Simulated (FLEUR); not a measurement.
Here is a FLEUR MaX-R8.1 (later development tree) calculation.

inp.xml

```xml
<?xml version="1.0" encoding="UTF-8" standalone="no"?>
<fleurInput fleurInputVersion="0.39">
   <comment>
      CuPt                                                                                                
   </comment>
   <calculationSetup>
      <cutoffs Kmax="4.85" Gmax="15.0" GmaxXC="15.0" numbands="0"/>
      <scfLoop itmax="80" minDistance="0.0001" maxIterBroyd="30" imix="Anderson" alpha="0.05" precondParam="0.0" spinf="2.0" sdNocoIR="T"/>
      <coreElectrons ctail="F" frcor="F" kcrel="0" coretail_lmax="0"/>
      <xcFunctional name="LibXC" relativisticCorrections="F">
         <LibXCName exchange="mgga_x_scan" correlation="mgga_c_scan"/>
         <AuxGGA exchange="117" correlation="130"/>
      </xcFunctional>
      <magnetism jspins="1"/>
      <soc l_soc="F" theta="0.0" phi="0.0" spav="F"/>
      <expertModes spex="0" secvar="F"/>
      <geometryOptimization l_f="F" forcealpha="1.0" forcemix="BFGS" epsdisp="0.00001" epsforce="0.00001"/>
      <ldaU l_linMix="F" mixParam="0.05" spinf="1.0"/>
   </calculationSetup>
   <cell>
      <bzIntegration valenceElectrons="37.0" mode="hist" fermiSmearingEnergy="0.00183747">
         <kPointListSelection listName="default-1"/>
         <!-- k-points included here -->
         <xi:include xmlns:xi="http://www.w3.org/2001/XInclude" href="kpts.xml"> </xi:include>
      </bzIntegration>
      <!-- symmetry operations included here -->
      <xi:include xmlns:xi="http://www.w3.org/2001/XInclude" href="sym.xml"> </xi:include>
      <bulkLattice scale="1.0">
         <bravaisMatrix>
            <row-1>    2.5743681748062581     1.4863121587324863     8.0208574792918323</row-1>
            <row-2>   -2.5743681748062581     1.4863121587324863     8.0208574792918323</row-2>
            <row-3>    0.0000000000000000    -2.9726243174649727     8.0208574792918323</row-3>
         </bravaisMatrix>
      </bulkLattice>
   </cell>
   <atomSpecies>
      <species name="Platinum (Pt)" element="Pt" atomicNumber="78">
         <mtSphere radius="2.38" gridPoints="787" logIncrement="0.017"/>
         <atomicCutoffs lmax="10" lnonsphr="10"/>
         <electronConfig flipSpins="F">
            <coreConfig>(1s1/2) (2s1/2) (2p1/2) (2p3/2) (3s1/2) (3p1/2) (3p3/2) (4s1/2) (3d3/2) (3d5/2) (4p1/2) (4p3/2) (4d3/2) (4d5/2) (4f5/2) (4f7/2)</coreConfig>
            <valenceConfig>(5s1/2) (5p1/2) (5p3/2) (6s1/2) (5d3/2) (5d5/2)</valenceConfig>
            <stateOccupation state="(6s1/2)" spinUp="0.500000" spinDown="0.500000"/>
            <stateOccupation state="(5d3/2)" spinUp="1.800000" spinDown="1.800000"/>
            <stateOccupation state="(5d5/2)" spinUp="2.700000" spinDown="2.700000"/>
         </electronConfig>
         <energyParameters s="6" p="6" d="5" f="5"/>
         <lo type="SCLO" l="0" n="5" eDeriv="0"/>
         <lo type="SCLO" l="1" n="5" eDeriv="0"/>
         <lo type="SCLO" l="1" n="5" eDeriv="1"/>
         <lo type="SCLO" l="2" n="5" eDeriv="2"/>
         <lo type="SCLO" l="3" n="5" eDeriv="2"/>
      </species>
      <species name="Copper (Cu)" element="Cu" atomicNumber="29">
         <mtSphere radius="2.02" gridPoints="669" logIncrement="0.018"/>
         <atomicCutoffs lmax="8" lnonsphr="8"/>
         <electronConfig flipSpins="F">
            <coreConfig>(1s1/2) (2s1/2) (2p1/2) (2p3/2)</coreConfig>
            <valenceConfig>(3s1/2) (3p1/2) (3p3/2) (4s1/2) (3d3/2) (3d5/2)</valenceConfig>
            <stateOccupation state="(4s1/2)" spinUp="0.500000" spinDown="0.500000"/>
         </electronConfig>
         <energyParameters s="4" p="4" d="3" f="4"/>
         <lo type="SCLO" l="0" n="3" eDeriv="0"/>
         <lo type="SCLO" l="1" n="3" eDeriv="0"/>
         <lo type="SCLO" l="1" n="3" eDeriv="1"/>
         <lo type="SCLO" l="2" n="3" eDeriv="2"/>
         <lo type="SCLO" l="3" n="4" eDeriv="2"/>
      </species>
   </atomSpecies>
   <atomGroups>
      <atomGroup species="Platinum (Pt)">
         <relPos label="                   1">1.000/2.000 1.000/2.000 1.000/2.000</relPos>
         <force calculate="T" relaxXYZ="TTT"/>
      </atomGroup>
      <atomGroup species="Copper (Cu)">
         <relPos label="                   2">.0000000000 .0000000000 .0000000000</relPos>
         <force calculate="T" relaxXYZ="TTT"/>
      </atomGroup>
   </atomGroups>
   <output dos="F" band="F" slice="F">
      <checks vchk="F" cdinf="F"/>
      <bandDOS minEnergy="-.5*Htr" maxEnergy="0.5*Htr" sigma="0.015" storeEVData="T"/>
      <vacuumDOS vacdos="F" integ="F" star="F" nstars="0" locx1="0.0" locy1="0.0" locx2="0.0" locy2="0.0" nstm="0" tworkf="0.0"/>
      <unfoldingBand unfoldBand="F" supercellX="1" supercellY="1" supercellZ="1"/>
      <plotting iplot="0" polar="F">
         <plot TwoD="T" vec1="  1.0  0.0  0.0" vec2="  0.0  1.0  0.0" vec3="  0.0  0.0  1.0" zero="  0.0  0.0  0.0" file="plot"/>
      </plotting>
      <chargeDensitySlicing numkpt="0" minEigenval="0.0" maxEigenval="0.0" nnne="0" pallst="F"/>
      <specialOutput eonly="F"/>
      <moessbauerParams electricFieldGradient="T" isomerShift="T" coreHyperfine="T" valenceHyperfine="T"/>
      <magneticCircularDichroism mcd="F" energyLo="-10.0" energyUp="0.0"/>
   </output>
  <!-- We include the file relax.xml here to enable relaxations (see documentation) -->
  <xi:include xmlns:xi="http://www.w3.org/2001/XInclude" href="relax.xml"> <xi:fallback/> </xi:include>
</fleurInput>
```

Contents of crystal.txt:

```
CuPt
&input cartesian=F /
1.3622969706  0.7865225227  4.2444549900
-1.3622969706  0.7865225227  4.2444549900
0.0000000000  -1.5730450454  4.2444549900
1.8897261246
1.0 1.0 1.0

2
78 0.5000000000  0.5000000000  0.5000000000
29 0.0000000000  0.0000000000  0.0000000000

&kpt div1=11 div2=11 div3=11 gamma=T /
```

The input inp.xml (bands):

```
<?xml version="1.0" encoding="UTF-8" standalone="no"?>
<fleurInput fleurInputVersion="0.39">
   <comment>
      CuPt                                                                                                
   </comment>
   <calculationSetup>
      <cutoffs Kmax="4.85" Gmax="15.0" GmaxXC="15.0" numbands="0"/>
      <scfLoop itmax="80" minDistance="0.0001" maxIterBroyd="30" imix="Anderson" alpha="0.05" precondParam="0.0" spinf="2.0" sdNocoIR="T"/>
      <coreElectrons ctail="F" frcor="F" kcrel="0" coretail_lmax="0"/>
      <xcFunctional name="LibXC" relativisticCorrections="F">
         <LibXCName exchange="mgga_x_scan" correlation="mgga_c_scan"/>
         <AuxGGA exchange="117" correlation="130"/>
      </xcFunctional>
      <magnetism jspins="1"/>
      <soc l_soc="F" theta="0.0" phi="0.0" spav="F"/>
      <expertModes spex="0" secvar="F"/>
      <geometryOptimization l_f="F" forcealpha="1.0" forcemix="BFGS" epsdisp="0.00001" epsforce="0.00001"/>
      <ldaU l_linMix="F" mixParam="0.05" spinf="1.0"/>
   </calculationSetup>
   <cell>
      <bzIntegration valenceElectrons="37.0" mode="hist" fermiSmearingEnergy="0.00183747">
         <kPointListSelection listName="path-1"/>
         <!-- k-points included here -->
         <xi:include xmlns:xi="http://www.w3.org/2001/XInclude" href="kpts.xml"> </xi:include>
      </bzIntegration>
      <!-- symmetry operations included here -->
      <xi:include xmlns:xi="http://www.w3.org/2001/XInclude" href="sym.xml"> </xi:include>
      <bulkLattice scale="1.0">
         <bravaisMatrix>
            <row-1>    2.5743681748062581     1.4863121587324863     8.0208574792918323</row-1>
            <row-2>   -2.5743681748062581     1.4863121587324863     8.0208574792918323</row-2>
            <row-3>    0.0000000000000000    -2.9726243174649727     8.0208574792918323</row-3>
         </bravaisMatrix>
      </bulkLattice>
   </cell>
   <atomSpecies>
      <species name="Platinum (Pt)" element="Pt" atomicNumber="78">
         <mtSphere radius="2.38" gridPoints="787" logIncrement="0.017"/>
         <atomicCutoffs lmax="10" lnonsphr="10"/>
         <electronConfig flipSpins="F">
            <coreConfig>(1s1/2) (2s1/2) (2p1/2) (2p3/2) (3s1/2) (3p1/2) (3p3/2) (4s1/2) (3d3/2) (3d5/2) (4p1/2) (4p3/2) (4d3/2) (4d5/2) (4f5/2) (4f7/2)</coreConfig>
            <valenceConfig>(5s1/2) (5p1/2) (5p3/2) (6s1/2) (5d3/2) (5d5/2)</valenceConfig>
            <stateOccupation state="(6s1/2)" spinUp="0.500000" spinDown="0.500000"/>
            <stateOccupation state="(5d3/2)" spinUp="1.800000" spinDown="1.800000"/>
            <stateOccupation state="(5d5/2)" spinUp="2.700000" spinDown="2.700000"/>
         </electronConfig>
         <energyParameters s="6" p="6" d="5" f="5"/>
         <lo type="SCLO" l="0" n="5" eDeriv="0"/>
         <lo type="SCLO" l="1" n="5" eDeriv="0"/>
         <lo type="SCLO" l="1" n="5" eDeriv="1"/>
         <lo type="SCLO" l="2" n="5" eDeriv="2"/>
         <lo type="SCLO" l="3" n="5" eDeriv="2"/>
      </species>
      <species name="Copper (Cu)" element="Cu" atomicNumber="29">
         <mtSphere radius="2.02" gridPoints="669" logIncrement="0.018"/>
         <atomicCutoffs lmax="8" lnonsphr="8"/>
         <electronConfig flipSpins="F">
            <coreConfig>(1s1/2) (2s1/2) (2p1/2) (2p3/2)</coreConfig>
            <valenceConfig>(3s1/2) (3p1/2) (3p3/2) (4s1/2) (3d3/2) (3d5/2)</valenceConfig>
            <stateOccupation state="(4s1/2)" spinUp="0.500000" spinDown="0.500000"/>
         </electronConfig>
         <energyParameters s="4" p="4" d="3" f="4"/>
         <lo type="SCLO" l="0" n="3" eDeriv="0"/>
         <lo type="SCLO" l="1" n="3" eDeriv="0"/>
         <lo type="SCLO" l="1" n="3" eDeriv="1"/>
         <lo type="SCLO" l="2" n="3" eDeriv="2"/>
         <lo type="SCLO" l="3" n="4" eDeriv="2"/>
      </species>
   </atomSpecies>
   <atomGroups>
      <atomGroup species="Platinum (Pt)">
         <relPos label="                   1">1.000/2.000 1.000/2.000 1.000/2.000</relPos>
         <force calculate="T" relaxXYZ="TTT"/>
      </atomGroup>
      <atomGroup species="Copper (Cu)">
         <relPos label="                   2">.0000000000 .0000000000 .0000000000</relPos>
         <force calculate="T" relaxXYZ="TTT"/>
      </atomGroup>
   </atomGroups>
   <output dos="F" band="T" slice="F">
      <checks vchk="F" cdinf="F"/>
      <bandDOS minEnergy="-.5*Htr" maxEnergy="0.5*Htr" sigma="0.015" storeEVData="T"/>
      <vacuumDOS vacdos="F" integ="F" star="F" nstars="0" locx1="0.0" locy1="0.0" locx2="0.0" locy2="0.0" nstm="0" tworkf="0.0"/>
      <unfoldingBand unfoldBand="F" supercellX="1" supercellY="1" supercellZ="1"/>
      <plotting iplot="0" polar="F">
         <plot TwoD="T" vec1="  1.0  0.0  0.0" vec2="  0.0  1.0  0.0" vec3="  0.0  0.0  1.0" zero="  0.0  0.0  0.0" file="plot"/>
      </plotting>
      <chargeDensitySlicing numkpt="0" minEigenval="0.0" maxEigenval="0.0" nnne="0" pallst="F"/>
      <specialOutput eonly="F"/>
      <moessbauerParams electricFieldGradient="T" isomerShift="T" coreHyperfine="T" valenceHyperfine="T"/>
      <magneticCircularDichroism mcd="F" energyLo="-10.0" energyUp="0.0"/>
   </output>
  <!-- We include the file relax.xml here to enable relaxations (see documentation) -->
  <xi:include xmlns:xi="http://www.w3.org/2001/XInclude" href="relax.xml"> <xi:fallback/> </xi:include>
</fleurInput>
```

Potentials or basis: all-electron, FLAPW.

Command:

```bash
$ inpgen -f crystal.txt -profile fastHighL
$ # inp.xml edited to the form shown
$ fleur_MPI
$ fleur_MPI   # second run, on inp.xml (bands)
```

**Question.** What does it give for the band gap along the path?

**Answer.** None (metal or under the smearing width).

Levels at the corners of the path, in eV from the Fermi level:
```tsv
point	band 15	band 16	band 17	band 18	band 19	band 20	band 21	band 22	band 23	band 24
Γ	-2.54	-1.73	-1.73	-0.28	-0.28	-0.05	6.31	16.23	19.25	19.46
L	-2.06	-1.97	-1.36	0.71	1.00	3.76	6.70	9.20	12.41	15.70
B1	-1.86	-1.78	-1.16	-0.39	3.98	4.47	6.13	6.37	11.20	12.58
B	-1.86	-1.78	-1.16	-0.39	3.98	4.47	6.13	6.37	11.20	12.58
Z	-2.37	-2.37	-1.84	-1.84	-1.07	-1.07	13.04	16.69	16.74	21.59
Γ	-2.54	-1.73	-1.73	-0.28	-0.28	-0.05	6.31	16.23	19.25	19.46
X	-1.91	-1.68	-1.21	-0.48	4.10	4.25	6.00	7.83	9.38	13.92
Q	-1.91	-1.68	-1.21	-0.48	4.10	4.25	6.00	7.83	9.38	13.92
F	-1.05	-0.60	-0.42	-0.01	0.75	1.87	5.51	8.92	11.95	13.03
P1	-1.39	-0.97	-0.69	0.66	0.74	1.64	5.38	10.25	12.58	12.97
Z	-2.37	-2.37	-1.84	-1.84	-1.07	-1.07	13.04	16.69	16.74	21.59
L	-2.06	-1.97	-1.36	0.71	1.00	3.76	6.70	9.20	12.41	15.70
P	-1.39	-0.97	-0.69	0.66	0.74	1.64	5.38	10.25	12.58	12.97
```

Caveat: the meta-GGA is that of a development version, with a GGA for the radial functions and cores and without core tails; spin-orbit coupling is left out, which moves the levels of the heavy elements.

Cost: the SCAN band structure behind this (2 atoms in its input) took 4.8 min of wall time on one thread of Intel Xeon Platinum 8375C (Ice Lake). Command: `inpgen -f crystal.txt -profile fastHighL; fleur_MPI; fleur_MPI (bands)`. The host was shared, so the time is rough.
